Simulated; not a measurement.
The calculation used DFT PBE, scalar-relativistic, plane waves, PAW. Settings: cutoff 420 eV, Γ-centred meshes spaced at most about 0.3 Å⁻¹, and about 0.25 Å⁻¹ or finer for metals (2π included), Gaussian smearing. Spin is collinear in cells that carry moments; the others ran without spin or lost their moments.

Temperature and zero-point effects are left out.

Two relaxed structures of Sc₂Al:

A. (no moments)

```
CELL_PARAMETERS angstrom
-1.58467 1.58467 6.36472
1.58467 -1.58467 6.36472
1.58467 1.58467 -6.36472
ATOMIC_POSITIONS crystal
Sc 0.65438 0.65438 0.00000
Sc 0.34562 0.34562 0.00000
Al 0.00000 0.00000 0.00000
```

B. (parallel moments up to 0.2 μB)

```
CELL_PARAMETERS angstrom
3.22607 0.00000 0.00000
-1.61304 2.79386 0.00000
0.00000 0.00000 14.75211
ATOMIC_POSITIONS crystal
Sc 0.00000 0.00000 0.81998
Sc 0.00000 0.00000 0.18002
Sc 0.00000 0.00000 0.50000
Sc 0.33333 0.66667 0.00000
Al 0.33333 0.66667 0.34037
Al 0.33333 0.66667 0.65963
```

Problem. Which would you expect to be lower, and how large is the difference?

Solution. A is lower, by 188 meV/atom. A has Sc and Al ordered on fcc sites, space group I4/mmm (No. 139), 21.3 Å³/atom and no gap on its mesh; B has Sc and Al ordered on hcp sites, space group P-6m2 (No. 187), 22.2 Å³/atom and no gap. Their magnetic states differ too. The denser one is the lower, and pressure would at first widen the difference. In A, around Sc lie 4 Al at 2.98 Å and 8 Sc at 3.17–3.31 Å; around Al lie 8 Sc at 2.98 Å and 4 Al at 3.17 Å. In B, Sc on a site of symmetry 3m is surrounded by 3 Al at 3.01 Å and 9 Sc at 3.23–3.24 Å; Sc on a site of symmetry -6m2 is surrounded by 6 Al at 3.00 Å and 6 Sc at 3.23 Å; Al has 6 Sc at 3.00–3.01 Å and 6 Al at 3.23 Å; 1 more site not described. Both come from invented guesses. Shaken at random and relaxed again, A came back. The lowest form computed isn't among them: it has the Ni2In type, space group P6_3/mmc (No. 194), 21.3 Å³/atom, is reached from a Materials Project cell and lies 43 meV/atom below the best shown. Checks on A: no imaginary mode at Γ (other wave vectors untested).

The magnetic state reached may not be the lowest. Cells without such a test can be saddle points. Some structure types and database cells were kept out of the candidates from the start, so a known form may be missing.
